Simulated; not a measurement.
## Varying the input for Al$_{2}$Os

The reference input for the program (plane-wave DFT with PAW):

```yaml
crystal:
  lattice:
    - [-1.5776634096, 1.5776634096, 4.1512701384]
    - [1.5776634096, -1.5776634096, 4.1512701384]
    - [1.5776634096, 1.5776634096, -4.1512701384]
  atoms:
    - { symbol: Al, position: [0.33866814, 0.33866814, 0.0] }
    - { symbol: Al, position: [0.66133186, 0.66133186, 0.0] }
    - { symbol: Os, position: [0.0, 0.0, 0.0] }
basis:
  ecutwfc: 420
kpoints:
  mp_grid: { grid: [6, 6, 6] }
hamiltonian:
  xc: pbe
scf:
  occupations: { method: gaussian, width: 0.1 }
output:
  forces: true
  stress: true
  eigenvalues: true
```

Command:

```bash
dft run input.yaml --threads 1 --pin off --max-ram 1331MiB --backend cpu --events-out ev --progress --plain --runs-dir out
```

The run converges in 6 SCF iterations on 30 irreducible k-points: pressure 4.52 GPa, largest force 0.121 eV/Å, gap on the sampled k-points 0.49 eV.

These settings were drawn at random to show what each does; none of the numbers is a converged property of the crystal. Each trial's input is given as a difference from the reference's; energies are extrapolated to zero smearing where there is one, and pressure is positive in compression.

Problem. Trial 1:

```diff
 hamiltonian:
-  xc: pbe
+  xc: pw92
 output:
+  dos: {}
```

What does the program give?

Solution. The run converges in 6 SCF iterations on 30 irreducible k-points: pressure -4.39 GPa, largest force 0.051 eV/Å, gap on the sampled k-points 0.43 eV.

Problem. Trial 2:

```diff
 hamiltonian:
-  xc: pbe
+  xc: pw92
 scf:
-  occupations: { method: gaussian, width: 0.1 }
+  occupations: { method: fermi_dirac, width: 0.0018 }
+  n_extra_bands: 2.5
+  convergence: { dr2_threshold: "1e-12 eV" }
+  max_iter: 85
```

What happens?

Solution. The program refuses the input:

```text
Error: YAML parse error: error: line 18 column 18: invalid u64
```

Next try, with these keys changed back:

```diff
 scf:
-  n_extra_bands: 2.5
```

The run converges in 8 SCF iterations on 30 irreducible k-points: pressure -4.39 GPa, largest force 0.051 eV/Å, gap on the sampled k-points 0.43 eV.

Problem. Trial 3:

```diff
 kpoints:
-  mp_grid: { grid: [6, 6, 6] }
+  mp_grid: { grid: [2, 2, 2] }
 hamiltonian:
+  hubbard: { sites: [{ species: Os, l: d, u_eff: 0.69 }] }
+  dispersion: none
 scf:
+  max_iter: 30
+  convergence: { dr2_threshold: "1e-9 eV" }
```

How does this run end?

Solution. The run converges in 9 SCF iterations on 4 irreducible k-points: pressure 9.59 GPa, largest force 0.115 eV/Å, gap on the sampled k-points 1.38 eV. It warns that the SCF threshold is loose for the stress. Under a U the state reached may not be the lowest.

Problem. Trial 4 (strained):

```diff
 crystal:
   lattice:
-    - [-1.5776634096, 1.5776634096, 4.1512701384]
-    - [1.5776634096, -1.5776634096, 4.1512701384]
-    - [1.5776634096, 1.5776634096, -4.1512701384]
+    - [-1.5048210943, 1.3855389265, 3.8948361069]
+    - [1.4331312776, -1.6540697758, 3.9696442703]
+    - [1.5133185443, 1.6625672257, -3.9968895222]
 hamiltonian:
-  xc: pbe
+  xc: lda
 scf:
-  occupations: { method: gaussian, width: 0.1 }
+  occupations: { method: methfessel_paxton, width: "0.02 Ry" }
```

How does this run end?

Solution. The run converges in 6 SCF iterations on 112 irreducible k-points: pressure 40.41 GPa, largest force 0.683 eV/Å.

Problem. Trial 5:

```diff
 basis:
-  ecutwfc: 420
+  ecutwfc: 150
+  precision: f64
 kpoints:
-  mp_grid: { grid: [6, 6, 6] }
+  mp_grid: { grid: [4, 4, 4] }
 hamiltonian:
-  xc: pbe
+  xc: blyp
+  dispersion: d3bj
 scf:
-  occupations: { method: gaussian, width: 0.1 }
+  occupations: { method: cold, width: 0.023 }
+  lower_state_search: "off"
+  n_extra_bands: 2
+  algorithm: density_mixing
+  max_iter: 80
```

What does the program give?

Solution. The run converges in 9 SCF iterations on 13 irreducible k-points: pressure 3.16 GPa (unreliable at so low a cutoff), largest force 0.339 eV/Å (unreliable too), no gap. It warns that the cutoff lies under the recommended one, 420 eV for these potentials. Forces of BLYP on these PAW sets can be off by 10 %.

Problem. Trial 6:

```diff
 basis:
-  ecutwfc: 420
+  ecutwfc: "31 Ry"
 kpoints:
-  mp_grid: { grid: [6, 6, 6] }
+  mp_grid: { grid: [6, 5, 1], shift: [0.25, 0.25, 0.25] }
 hamiltonian:
-  xc: pbe
+  xc: blyp
+  hubbard: { sites: [{ species: Os, l: d, u: 4.4, j: 1.1 }] }
```

What does the program give?

Solution. The run converges in 8 SCF iterations on 30 irreducible k-points: pressure 8.67 GPa, largest force 0.062 eV/Å, gap on the sampled k-points 0.91 eV. It warns that the mesh lowers the symmetry.

Wall time of the runs with 3 atoms in the input, where recorded: BLYP+D3(BJ) single point, 1.5 s; PBE single point, 2.7 s; LDA single point (3 runs), 2.8 to 6.1 s each; PBE+U single point, 3.6 s; BLYP+U single point, 6.5 s. They ran on one thread (processor not recorded). This isn't a like-for-like benchmark. The program was a development build.
